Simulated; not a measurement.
BaLiF3: energy against volume and a worked fit

```
Ba F Li
1.0
     3.98858    0.00000    0.00000
     0.00000    3.98858    0.00000
     0.00000    0.00000    3.98858
Ba F Li
1 3 1
Direct
  0.00000 0.00000 0.00000
  0.50000 0.00000 0.50000
  0.50000 0.50000 0.00000
  0.00000 0.50000 0.50000
  0.50000 0.50000 0.50000
```

The cell comes from a database or a generator and needn't be the stable form of this composition.

The cell was scaled at fixed shape and fractions and run with an electronic-structure code, all-electron LAPW, scalar-relativistic; PBEsol, k mesh 7 × 7 × 7 on the cell of 5 atoms, fermi-dirac occupations of 0.05 eV, no spin polarisation, no spin-orbit coupling. Energies are those that the program minimises, any entropy of the smearing included.

```csv
V (Å³/atom),energy over the lowest row (meV/atom)
11.9293,4.695
12.1831,?
12.4369,0.000
12.6907,1.544
12.9445,5.327
13.1983,11.094
13.4521,18.613
```

**Question.** Fit the third-order Birch-Murnaghan form, give V0, B0 and B′, and predict the energy left open.

**Answer.** With y = (V0/V)^(2/3), E = E0 + (9 V0 B0/16) [(y - 1)³ B′ + (y - 1)² (6 - 4y)]. Least squares through the rows shown give V0 = 12.4014 Å³/atom, E0 = -0.029 meV, B0 = 78.27 GPa (1 eV/Å³ = 160.218 GPa) and B′ = 4.67, with a largest miss of 0.005 meV. At V = 12.1831 the form with these constants gives 0.942 meV; the run gave 0.938 meV an atom.

Cost: the PBEsol equation of state behind this (5 atoms in its input) took 20 s (wall time) on 4 threads of Intel Xeon Platinum 8488C (Sapphire Rapids). The host was shared, so the time is rough. The program was a development build.
